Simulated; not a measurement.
Fe3Ge (Fm-3m); spiral at 0.2 of the way from Γ to L.

```
CELL_PARAMETERS angstrom
0.00000 2.87559 2.87559
2.87559 0.00000 2.87559
2.87559 2.87559 0.00000
ATOMIC_POSITIONS crystal
Fe 0.50000 0.50000 0.50000
Fe 0.25000 0.25000 0.25000
Fe 0.75000 0.75000 0.75000
Ge 0.00000 0.00000 0.00000
```

The source of the geometry is a structure from the Materials Project; atoms and cell stay fixed.

Functional, mesh and filling: PBE, 10×10×10 k mesh, Fermi–Dirac smearing of 0.05 eV, spiral q = (0.1000, 0.1000, 0.1000), mesh shifted by (0.5, 0.5, 0.5) steps. LAPW is all-electron LAPW. Site moments are integrated in spheres about the atoms. Start moments (μB): Fe1 2.6, Fe2 1.7, Fe3 1.7.

Iteration by iteration:

```tsv
iteration	Harris–Foulkes energy less the last (meV)	density residual (eV)	∫|m| (μB)
1	-201.650	1.1e+00	5.7160
2	-848.351	5.7e+00	5.4982
3	-75.663	7.5e-01	5.7723
4	62.131	1.3e-01	5.8711
5	59.821	2.3e-02	5.9130
6	34.765	6.5e-03	5.9517
7	2.511	4.7e-03	6.0304
8	0.900	2.1e-04	6.0683
9	0.744	1.8e-04	6.0762
10	-0.261	2.2e-03	6.1066
11	0.568	6.2e-05	6.0877
12	0.240	8.3e-05	6.1167
13	-0.173	1.4e-03	6.1775
14	0.010	5.0e-05	6.1790
15	0.004	1.8e-05	6.1721
16	-0.004	1.3e-05	6.1755
17	0.000	3.3e-06	6.1750
18	-0.002	7.2e-06	6.1748
19	0.000	9.3e-07	6.1739
20	0.000	3.4e-08	6.1743
21	0.000	7.8e-07	6.1743
22	0.000	2.1e-07	6.1743
23	0.000	3.4e-08	6.1744
24	0.000	7.5e-08	6.1744
25	0.000	9.5e-09	6.1744
```

Site moments (μB): Fe1 2.56, Fe2 1.68, Fe3 1.68, Ge4 -0.07. Cell moment 5.70 μB in the turning frame.

The runs typed with the search for lower states off end where their start leads. The magnetic state is the one that this cell and start allow. It needn't be the compound's measured order, which may need a larger cell or be absent.

The run behind this (4 atoms in its input) took 20 min of wall time on 2 threads of Arm Neoverse V1, with a peak memory of 2.4 GiB. Command: `dft run input.yaml --threads 2 --pin off --max-ram 6144MiB --backend cpu --events-out ev --progress --plain --runs-dir out`. The host was shared with other jobs. The program was a development build.
